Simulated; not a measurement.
Runs of the program on Al. The structure is cubic, space group Fm-3m (No. 225). Conventional cell: a = 4.050 Å, b = 4.050 Å, c = 4.050 Å, α = 90.00°, β = 90.00°, γ = 90.00°. Around Al (site symmetry m-3m) lie 12 Al at 2.86 Å.

| task | level | potentials or basis | spin | cell | k mesh | cutoff (eV) | smearing | driver | points for each segment of the path | other keys | gap on the mesh (eV) | pressure (GPa) | relaxed volume (Å³/atom) |
| --- | --- | --- | --- | --- | --- | --- | --- | --- | --- | --- | --- | --- | --- |
| relaxation of cell and atoms | revPBE+D4 | built-in PAW | off | relaxed | 11 × 11 × 11 | 420 | fermi-dirac 0.05 eV | - | - | - | none | 0.0 | 15.67 |
| single point | RPBE | SSSP precision PAW | collinear, ferromagnetic start | volume scaled by 0.88 | 12 × 12 × 12 | 408 | cold 0.01 eV | - | - | - | none | 14.4 | - |
| electrostatic potential | RPBE+D3(BJ) | SSSP precision PAW | off | cell strained at random at fixed volume | 8 × 9 × 9 | 408 | gaussian 0.1 eV | chain | - | - | none | -19.4 | - |
| density of states | rPW86-PBE+D3(BJ)+ATM | built-in PAW | off | cell strained at random at fixed volume | 8 × 9 × 9 | 420 | gaussian 0.01 eV | chain | - | scf.mixing.algorithm = broyden; scf.mixing.beta = 0.9; … | none | -3.7 | - |
| relaxation of cell and atoms | revPBE+D3(BJ) | built-in PAW | off | relaxed | 11 × 11 × 11 | 420 | fermi-dirac 0.05 eV | - | - | - | none | 0.0 | 15.46 |
| band structure | LDA | PseudoDojo LDA | off | volume scaled by 1.04 | 11 × 11 × 11 | 599 | fermi-dirac 0.05 eV | chain | 14 | - | none | (a) | - |
| relaxation of cell and atoms | PBEsol+D4 | built-in PAW | off | relaxed | 11 × 11 × 11 | 420 | fermi-dirac 0.05 eV | - | - | - | none | 0.0 | 15.84 |
| relaxation of cell and atoms | RPBE+D3(BJ) | built-in PAW | off | relaxed | 11 × 11 × 11 | 420 | fermi-dirac 0.05 eV | - | - | - | - | 0.0 | (b) |

Q: Fill in the values left out.

A: (a) -6.3; (b) 13.50.

Caveats: pairwise dispersion overbinds metals, which lowers pressure and volume (some runs); the plane-wave basis is chosen anew once the cell has moved, so the energies of steps on either side of that aren't comparable (some runs); the PAW data sets come from PBE, with cores solved anew for the run's functional, which leaves a small shift of forces and pressure (some runs); the potentials were made for another functional, which shifts forces and pressure (some runs); the starting moments weren't kept (some runs); the volume moved by over 15 % (some runs); the volume moved by -19 % from the deposited cell, more than functionals usually miss (some runs).

A gap of «none» marks a metal or a gap under the smearing width.

Runs at the PBE level aren't shown here.

Cost: 8 timed runs behind this needed 0.88 to 3.1 s of wall time each (median 1.3 s), on 2 threads of Arm Neoverse V2 or Intel Xeon 6975P-C (Granite Rapids). Of these: RPBE single point, 0.88 s; revPBE+D3(BJ) cell relaxation, 0.93 s; PBEsol+D4 cell relaxation, 1.2 s; revPBE+D4 cell relaxation, 1.3 s; LDA band structure, 1.3 s; RPBE+D3(BJ) cell relaxation, 1.5 s. The times give a sense of scale, and aren't a controlled comparison. The hosts were shared, so the times are rough. The program was a development build.
